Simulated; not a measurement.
# InHg: one contact scaled

The task here is to estimate one member of a computed series from the others.

Program: an electronic-structure code. Level of theory: DFT PBEsol, with the methods named in each step. These are calculated values, not measurements.

2 further runs of the same task are left out: 2 that didn't finish.

## The starting structure

It takes space group R-3m (No. 166, trigonal). The conventional cell has a = 3.592 Å, b = 3.592 Å, c = 13.072 Å, α = 90.00°, β = 90.00°, γ = 120.00°. In (site symmetry -3m) has 6 Hg at 3.01 Å as nearest neighbours. Around Hg (site symmetry -3m) lie 6 In at 3.01 Å.

Structure file:

```
CELL_PARAMETERS angstrom
1.79600 1.03692 4.35733
-1.79600 1.03692 4.35733
0.00000 -2.07384 4.35733
ATOMIC_POSITIONS crystal
In 0.50000 0.50000 0.50000
Hg 0.00000 0.00000 0.00000
```

Atoms are numbered in the order of the input: In1, Hg2.

Set-up of the first run:

Contents of input.yaml:

```yaml
crystal:
  lattice:
    - [1.796, 1.0369210835, 4.3573333333]
    - [-1.796, 1.0369210835, 4.3573333333]
    - [0.0, -2.0738421669, 4.3573333333]
  atoms:
    - { symbol: In, position: [0.5, 0.5, 0.5] }
    - { symbol: Hg, position: [0.0, 0.0, 0.0] }
kpoints:
  mp_grid: { grid: [10, 10, 10] }
scf:
  occupations: { method: fermi_dirac, width: 0.05 }
hamiltonian:
  xc: pbesol
  pseudopotentials: { kind: paw }
output:
  forces: true
  stress: true
  eigenvalues: true
  efg: { contact_densities: true }
  populations: true
```

On the command line:

```
$ dft run input.yaml --threads 1 --pin off --max-ram 2048MiB --backend cpu --events-out ev --progress --plain --runs-dir out
```

Among the steps run: Shortest bond scaled by 1, PAW; Shortest bond scaled by 1.1, PAW; Shortest bond scaled by 0.88, PAW; Shortest bond scaled by 0.7, PAW; Shortest bond scaled by 0.64, PAW; Shortest bond scaled by 0.64, PAW (level accurate).

One table of the session follows, with a row left open; its other results are not shown here.

```
              method  length (Å)  F from the given length (eV/cell)  force along the bond (eV/Å)  pressure (GPa)  largest force (eV/Å)
                 PAW       1.925                              6.923                       28.735           62.18                28.758
                 PAW       2.106                              3.252                       13.785           32.58                13.829
                 PAW       2.647                              0.232                        1.502            3.25                 1.623
                 PAW       3.008                              0.000                        0.000            0.34                 0.000
                 PAW       3.309                                  ?                            ?               ?                     ?
PAW (level accurate)       1.925                                  –                       28.614           61.96                28.637
```

**Question.** Estimate the row for PAW, 3.309.

The run gave: F from the given length (eV/cell): 0.153; force along the bond (eV/Å): -1.139; pressure (GPa): 2.29; largest force (eV/Å): 1.253.

Caveats from the session: Warnings in the runs' records: gradients without spin orbit, written density without core change.

Run times: 6 timed runs behind this (inputs of 2 atoms) took 6.7 to 89 s of wall time each (median 22 s), on one thread of Intel Xeon Platinum 8488C (Sapphire Rapids). The hosts were shared, so the times are rough. The program was a development build.
